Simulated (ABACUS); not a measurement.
# CuCl (P6_3mc) in ABACUS: single point with PBEsol

Aim: the single point of CuCl with PBEsol.

Program: ABACUS 3.10.1. These are calculated values, not measurements. Logs are shortened: lines on timing, memory, paths and dates and some standing lists are left out, and cuts for length are marked.

### 1 The structure

It takes space group P6_3mc (No. 186, hexagonal). Conventional cell: a = 3.910 Å, b = 3.910 Å, c = 6.420 Å, α = 90.00°, β = 90.00°, γ = 120.00°. Around Cu (site symmetry 3m) lie 4 Cl at 2.38 to 2.47 Å. Around Cl (site symmetry 3m) lie 4 Cu at 2.38 to 2.47 Å.

### 2 Single point, PBEsol

run_abacus.py

```python
"""ABACUS run from a structure file: ASE reads it, the script writes STRU, KPT and INPUT."""
import re
import subprocess
from ase.io import read
from ase.units import Bohr

atoms = read("POSCAR")
atoms = atoms[(-atoms.numbers).argsort(kind="stable")]  # ABACUS lists atoms element by element
pseudo = {'Cu': 'Cu.upf', 'Cl': 'Cl.upf'}
orbital = {}
magmoms = None
kmesh = [6, 6, 3]
params = {
    'suffix': 'CuCl',
    'calculation': 'scf',
    'basis_type': 'pw',
    'pseudo_dir': './',
    'symmetry': 1,
    'dft_functional': 'pbesol',
    'ecutwfc': 105,
    'pseudo_rcut': 7,
    'nspin': 1,
    'nbands': 38,
    'ks_solver': 'dav',
    'smearing_method': 'fd',
    'smearing_sigma': 0.00367493,
    'scf_thr': 1e-08,
    'scf_nmax': 100,
    'mixing_type': 'broyden',
    'mixing_beta': 0.7,
    'cal_force': 1,
    'cal_stress': 1,
    'out_chg': 1,
    'out_pot': 2,
    'out_elf': 1,
}

symbols = atoms.get_chemical_symbols()
elements = list(dict.fromkeys(symbols))
lines = ["ATOMIC_SPECIES"] + [f"{e} {atoms.get_masses()[symbols.index(e)]:.4f} {pseudo[e]}" for e in elements]
if orbital:
    lines += ["", "NUMERICAL_ORBITAL"] + [orbital[e] for e in elements]
lines += ["", "LATTICE_CONSTANT", f"{1 / Bohr:.10f}", "", "LATTICE_VECTORS"]
lines += [" ".join(f"{x:.10f}" for x in v) for v in atoms.cell]
lines += ["", "ATOMIC_POSITIONS", "Direct"]
for e in elements:
    lines += ["", e, "0.0", str(symbols.count(e))]
    for i, p in enumerate(atoms.get_scaled_positions(wrap=False)):
        if symbols[i] == e:
            mag = "" if magmoms is None else " mag " + " ".join(str(x) for x in (magmoms[i] if isinstance(magmoms[i], list) else [magmoms[i]]))
            lines.append(" ".join(f"{x:.10f}" for x in p) + " 1 1 1" + mag)
open("STRU", "w").write("\n".join(lines) + "\n")
open("KPT", "w").write("K_POINTS\n0\nGamma\n%d %d %d 0 0 0\n" % tuple(kmesh))
open("INPUT", "w").write("INPUT_PARAMETERS\n" + "".join(f"{k:<20s}{v}\n" for k, v in params.items()))

done = subprocess.run(['mpirun', '-np', '4', 'abacus'])
if done.returncode:
    raise SystemExit(done.returncode)
log = open("OUT.CuCl/running_scf.log").read()
print("final energy (eV):", re.findall(r"FINAL_ETOT_IS (\S+)", log))
```

POSCAR

```
CuCl
1.0
    3.9100000000      0.0000000000      0.0000000000
   -1.9550000000      3.3861593288      0.0000000000
    0.0000000000      0.0000000000      6.4200000000
Cu Cl
2 2
Direct
    0.6666666667      0.3333333333      0.5000000000
    0.3333333333      0.6666666667      0.0000000000
    0.6666666667      0.3333333333      0.8850000000
    0.3333333333      0.6666666667      0.3850000000
```

Potentials or basis: PseudoDojo NC SR 0.4 PBEsol stringent, plane waves.

The run is started by

```
$ OMP_NUM_THREADS=1 python run_abacus.py > log
```

running log:

```text
ABACUS v3.10.1

               Atomic-orbital Based Ab-initio Computation at UStc

 ------------------------------------------------------------------------------------

 READING GENERAL INFORMATION
                           global_out_dir = OUT.CuCl/
                           global_in_card = INPUT
                               pseudo_dir = ./
                              orbital_dir =
                                    DSIZE = 4
                                    GSIZE = 1

 READING UNITCELL INFORMATION
                                    ntype = 2
                  lattice constant (Bohr) = 1.88973
              lattice constant (Angstrom) = 1

 READING ATOM TYPE 1
                               atom label = Cu
                      L=0, number of zeta = 1
                      L=1, number of zeta = 1
                      L=2, number of zeta = 1
             number of atom for this type = 2

 READING ATOM TYPE 2
                               atom label = Cl
                      L=0, number of zeta = 1
                      L=1, number of zeta = 1
                      L=2, number of zeta = 1
             number of atom for this type = 2

                        TOTAL ATOM NUMBER = 4
DIRECT COORDINATES
    atom                   x                   y                   z     mag                  vx                  vy                  vz
taud_Cu1            0.6666666667        0.3333333333        0.5000000000  0.0000        0.0000000000        0.0000000000        0.0000000000
taud_Cu2            0.3333333333        0.6666666667        0.0000000000  0.0000        0.0000000000        0.0000000000        0.0000000000
taud_Cl1            0.6666666667        0.3333333333        0.8850000000  0.0000        0.0000000000        0.0000000000        0.0000000000
taud_Cl2            0.3333333333        0.6666666667        0.3850000000  0.0000        0.0000000000        0.0000000000        0.0000000000

                          Volume (Bohr^3) = 573.609
                             Volume (A^3) = 84.9999

 Lattice vectors: (Cartesian coordinate: in unit of a_0)
                +3.91                  +0                  +0
               -1.955            +3.38616                  +0
                   +0                  +0               +6.42
 Reciprocal vectors: (Cartesian coordinate: in unit of 2 pi/a_0)
            +0.255754            +0.14766                  -0
                   -0            +0.29532                  -0
                   +0                  -0           +0.155763
 The esolver type has been set to : ksdft_pw

                PAO radial cut off (Bohr) = 7

 Read in pseudopotential file is Cu.upf
                     pseudopotential type = NC
          exchange-correlation functional = PBESOL
                 nonlocal core correction = 1
                        valence electrons = 19
                                     lmax = 2
                           number of zeta = 4
                     number of projectors = 6
                           L of projector = 0
                           L of projector = 0
                           L of projector = 1
                           L of projector = 1
                           L of projector = 2
                           L of projector = 2
                PAO radial cut off (Bohr) = 7

 Read in pseudopotential file is Cl.upf
                     pseudopotential type = NC
          exchange-correlation functional = PBESOL
                 nonlocal core correction = 1
                        valence electrons = 7
                                     lmax = 2
                           number of zeta = 2
                     number of projectors = 6
                           L of projector = 0
                           L of projector = 0
                           L of projector = 1
                           L of projector = 1
                           L of projector = 2
                           L of projector = 2
     initial pseudo atomic orbital number = 28

 SETUP THE ELECTRONS NUMBER
            electron number of element Cu = 19
      total electron number of element Cu = 38
            electron number of element Cl = 7
      total electron number of element Cl = 14
            AUTOSET number of electrons:  = 52
                           occupied bands = 26
                                   NBANDS = 38
                                   NLOCAL = 36

%%%%%%%%%%%%%%%%%%%%%%%%%%%%%%%%%%%%%%%%%%%%%%%%%%%%%%%%%%%%%%%%%%%%%%%%%%%%%%%%%%%%%%%%%%%%%%%%%%%%%%%%%%
 Warning: the number of valence electrons in pseudopotential > 11 for Cu: [Ar] 3d10 4s1
 Pseudopotentials with additional electrons can yield (more) accurate outcomes, but may be less efficient.
 If you're confident that your chosen pseudopotential is appropriate, you can safely ignore this warning.
%%%%%%%%%%%%%%%%%%%%%%%%%%%%%%%%%%%%%%%%%%%%%%%%%%%%%%%%%%%%%%%%%%%%%%%%%%%%%%%%%%%%%%%%%%%%%%%%%%%%%%%%%%

 SETUP THE PLANE WAVE BASIS
 energy cutoff for charge/potential (unit:Ry) = 420
            fft grid for charge/potential = [ 50, 50, 80 ]
                        fft grid division = [ 1, 1, 1 ]
        big fft grid for charge/potential = [ 50, 50, 80 ]
                                     nbxx = 50000
[... 80 lines left out ...]
                       right hand lattice = 1
(for k-lattice: )
                             BRAVAIS TYPE = 4
                     BRAVAIS LATTICE NAME = 04. Hexagonal cell
                                    ibrav = 4
                       right hand lattice = 1
                        ROTATION MATRICES = 24
                               nkstot_ibz = 14
K-POINTS REDUCTION ACCORDING TO SYMMETRY
     IBZ    DIRECT_X    DIRECT_Y    DIRECT_Z  WEIGHT  ibz2bz
       1  0.00000000  0.00000000  0.00000000  0.0093       0
       2 -0.16666667  0.16666667  0.00000000  0.0556       1
       3 -0.33333333  0.33333333  0.00000000  0.0556       2
       4  0.50000000  0.50000000  0.00000000  0.0278       3
       5 -0.16666667  0.33333333  0.00000000  0.0556       7
       6  0.50000000  0.33333333  0.00000000  0.1111       8
       7  0.33333333  0.33333333  0.00000000  0.0185      14
       8  0.00000000  0.00000000  0.33333333  0.0185      36
       9 -0.16666667  0.16666667  0.33333333  0.1111      37
      10 -0.33333333  0.33333333  0.33333333  0.1111      38
      11  0.50000000  0.50000000  0.33333333  0.0556      39
      12 -0.16666667  0.33333333  0.33333333  0.1111      43
      13  0.50000000  0.33333333  0.33333333  0.2222      44
      14  0.33333333  0.33333333  0.33333333  0.0370      50

                               nkstot now = 14
[... K-POINTS DIRECT COORDINATES: 14 rows ...]

           k-point number in this process = 14
       minimum distributed K point number = 14
[... stars of the k points ...]

[... K-POINTS CARTESIAN COORDINATES: 14 rows ...]

[... K-POINTS DIRECT COORDINATES: 14 rows ...]

 SETUP PLANE WAVES FOR WAVE FUNCTIONS
     energy cutoff for wavefunc (unit:Ry) = 105
              fft grid for wave functions = [ 50, 50, 80 ]
                    number of plane waves = 13261
                         number of sticks = 463

 PARALLEL PW FOR WAVE FUNCTIONS
     PROC   COLUMNS(POT)             PW
        1            116           3318
        2            115           3313
        3            116           3316
        4            116           3314
 --------------- sum -------------------
        4            463          13261

 SETUP NONLOCAL PSEUDOPOTENTIALS IN PLANE WAVE BASIS
 Cu non-local projectors:
 projector 1 L=0
 projector 2 L=0
 projector 3 L=1
 projector 4 L=1
 projector 5 L=2
 projector 6 L=2
 Cl non-local projectors:
 projector 1 L=0
 projector 2 L=0
 projector 3 L=1
 projector 4 L=1
 projector 5 L=2
 projector 6 L=2
      TOTAL NUMBER OF NONLOCAL PROJECTORS = 72

 Init Non-Local PseudoPotential table :
 Init Non-Local-Pseudopotential done.

                                     npwx = 2627

 Make real space PAO into reciprocal space.
       max mesh points in Pseudopotential = 701
     dq(describe PAO in reciprocal space) = 0.01
                                    max q = 1234

 number of pseudo atomic orbitals for Cu is 4
WARNING: norm of atomic wavefunction # 3 of atomic type Cu is 0.999944, renormalized
WARNING: norm of atomic wavefunction # 4 of atomic type Cu is 0.996041, renormalized

 number of pseudo atomic orbitals for Cl is 2
WARNING: norm of atomic wavefunction # 2 of atomic type Cl is 0.999908, renormalized

 -------------------------------------------
 SELF-CONSISTENT
 -------------------------------------------
                                 init_chg = atomic

 PW ALGORITHM --------------- ION=   1  ELEC=   1--------------------------------

 Notice: Threshold on eigenvalues was too large.
 hsover_error=0.52 > DRHO=0.161811
 Origin diag ethr = 0.01
 New diag ethr = 0.000311176

 Density error is 0.165546653686
                          Error Threshold = 0.000311175760074
----------------------------------------------------------
     Energy           Rydberg                 eV
----------------------------------------------------------
 E_KohnSham     -837.9119397091      -11400.3768022766
 E_Harris       -849.7116291308      -11560.9198130412
 E_Fermi        0.5377177634         7.3160254975
----------------------------------------------------------
[... 87 lines left out ...]
 Density error is 1.30380091703e-09
                          Error Threshold = 4.82420160729e-11
----------------------------------------------------------
     Energy           Rydberg                 eV
----------------------------------------------------------
 E_KohnSham     -838.0018575656      -11401.6001974768
 E_KS(sigma->0) -838.0018381236      -11401.5999329548
 E_Harris       -838.0024391794      -11401.6081107385
 E_band         -78.9053849567       -1073.5628382941
 E_one_elec     -684.7615709818      -9316.6591367836
 E_Hartree      359.5710646833       4892.2153156195
 E_xc           -113.4523678416      -1543.5986542374
 E_Ewald        -399.3589445416      -5433.5571930314
 E_entropy(-TS) -0.0000388840        -0.0005290439
 E_descf        0.0000000000         0.0000000000
 E_exx          0.0000000000         0.0000000000
 E_Fermi        0.4893435862         6.6578610516
----------------------------------------------------------

 charge density convergence is achieved
 final etot is -11401.600197 eV
 EFERMI = 6.6578610516 eV
The vacuum level is 9.454269344 eV

 STATE ENERGY(eV) AND OCCUPATIONS    NSPIN == 1
 1/14 kpoint (Cartesian) = 0.0000 0.0000 0.0000 (2608 pws)
       1       -104.185      0.0185185
       2       -104.185      0.0185185
       3       -61.7762      0.0185185
       4       -61.7762      0.0185185
       5       -61.7761      0.0185185
       6       -61.7761      0.0185185
[... 230 lines left out ...]
      37        18.2222        0.00000
      38        18.8777        0.00000

[... levels at 8 further k points ...]

------------------------------------------------------------------------------------------
 TOTAL-FORCE (eV/Angstrom)
------------------------------------------------------------------------------------------
                       Cu1         0.0000000000         0.0000000000         0.0236646906
                       Cu2         0.0000000000         0.0000000000         0.0236646906
                       Cl1         0.0000000000         0.0000000000        -0.0236646906
                       Cl2         0.0000000000         0.0000000000        -0.0236646906
------------------------------------------------------------------------------------------

----------------------------------------------------------------
 TOTAL-STRESS (KBAR)
----------------------------------------------------------------
       -58.3282655009         0.0000000000         0.0000000000
         0.0000000000       -58.3282655008         0.0000000000
         0.0000000000         0.0000000000       -59.8825440488
----------------------------------------------------------------
 TOTAL-PRESSURE: -58.846358 KBAR

 --------------------------------------------
 !FINAL_ETOT_IS -11401.6001974768059881 eV
 --------------------------------------------
```

Wall time 30 s (4 MPI ranks of Intel Xeon Platinum 8488C (Sapphire Rapids), shared host); peak memory 0.44 GiB.

What came out:

- Free energy: -11401.6002 eV
- Pressure: -5.9 GPa
- Largest force: 0.024 eV/Å
- Band gap on the k mesh: 0.33 eV, direct

Forces on the atoms (eV/Å):
```
Cu   0.000  0.000  0.024
Cu   0.000  0.000  0.024
Cl   0.000  0.000 -0.024
Cl   0.000  0.000 -0.024
```

Stress tensor (GPa, compression positive):
```
-5.83  0.00  0.00
 0.00 -5.83  0.00
 0.00  0.00 -5.99
```

Levels at points of the mesh, in eV from the valence-band top:
```tsv
k point	band 24	band 25	band 26	band 27	band 28	band 29
(0.00, 0.00, 0.00)	-0.22	0.00	0.00	0.33	2.43	6.37
(0.50, 0.50, 0.00)	-1.00	-0.57	-0.56	3.11	3.79	4.63
```
